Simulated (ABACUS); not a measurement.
MnSe, 2 atoms in the cell. The structure is cubic, space group F-43m (No. 216). The conventional cell has a = 5.820 Å, b = 5.820 Å, c = 5.820 Å, α = 90.00°, β = 90.00°, γ = 90.00°. Around Se (site symmetry -43m) lie 4 Mn at 2.52 Å. Mn (site symmetry -43m) is surrounded by 4 Se at 2.52 Å. 

| Item | Value |
| --- | --- |
| Program | ABACUS 3.10.1 |
| Task | single point |
| Functional | PBE |
| Potentials or basis | PseudoDojo NC SR 0.4.1 PBE standard |
| Cutoff | 1320 eV |
| Density cutoff | 5279 eV |
| Basis | plane waves |
| k mesh | 8 × 8 × 8 |
| Occupations | fermi-dirac, width 0.05 eV |
| Spin | collinear spin, ferromagnetic start |
| Starting moments | [0.0, 4.0] μB |
| Radial cutoff of the potentials (pseudo_rcut) | 10 bohr |
| SCF threshold on the density | 1e-08 |
| Max SCF steps | 100 |
| Eigensolver | dav |
| Mixing | broyden |
| Mixing share | 0.4 |
| Symmetry key | 1 |

Potentials or basis: PseudoDojo NC SR 0.4.1 PBE standard, plane waves.

Launch:

```bash
$ OMP_NUM_THREADS=1 mpirun -np 4 abacus > log
```

Hardware: 4 MPI ranks on AMD EPYC 9R45 96-Core Processor (Zen 5), on a shared host.

Estimate the wall time of this run.

It took 27 s on 4 MPI ranks on AMD EPYC 9R45 96-Core Processor (Zen 5), with other jobs on the host, peak memory 0.68 GiB a rank. Counts: scf iterations 12, k points 29, bands 22, ranks 4.
